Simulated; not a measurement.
**LaCu2Sn2: what a change of scf.occupations.width, scf.occupations.method, hamiltonian.hubbard does**

Level of theory: PBE, no spin polarisation, scalar-relativistic; plane waves to 420 eV (PAW set soft_2), k-mesh 8×8×4. These are the settings of the reference run.

Cell:

```
La Cu Sn
1.0
     4.53654    0.00000    0.00000
     0.00000    4.53654    0.00000
     0.00000    0.00000   10.64818
La Cu Sn
2 4 4
Direct
  0.00000 0.50000 0.23815
  0.50000 0.00000 0.76185
  0.00000 0.50000 0.63437
  0.50000 0.00000 0.36563
  0.00000 0.00000 0.00000
  0.50000 0.50000 0.00000
  0.00000 0.50000 0.87471
  0.50000 0.00000 0.12529
  0.00000 0.00000 0.50000
  0.50000 0.50000 0.50000
```

The reference run of this cell is solved again as a single point with these keys changed:

| key | reference run | changed run |
| --- | --- | --- |
| scf.occupations.width | 0.05 | not typed |
| scf.occupations.method | gaussian | tetrahedron |
| hamiltonian.hubbard | not typed | {sites: [{species: La, l: f, u_eff: 3.0}], double_counting: fll} |

Q: How far do the results move?

A: 

| quantity | reference run | changed run |
| --- | --- | --- |
| pressure (GPa) | 0.0 | 0.3 |
| largest force (eV/Å) | 0.00 | 0.04 |
| gap on the mesh (eV) | 0.00 | 0.00 |

The Hamiltonian isn't the same, so energies aren't compared. It took 14 iterations.

Caveats: a single point, atoms not relaxed again; a change of U can also leave the f or d shell in another state; the program warns that forces and stress by tetrahedra needn't match the slope of the energy.

Time and hardware: of two timed runs behind this (inputs of 10 atoms), the shorter needed 13 s of wall time and the longer 37 s, on 8 threads of Arm Neoverse V2. Among them: PBE cell relaxation, 37 s. Launch command: `dft run input.yaml --threads 8 --pin off --max-ram 14336MiB --backend cpu --events-out ev --progress --plain --runs-dir out`. The hosts were shared, so the times are rough. The program was a development build.
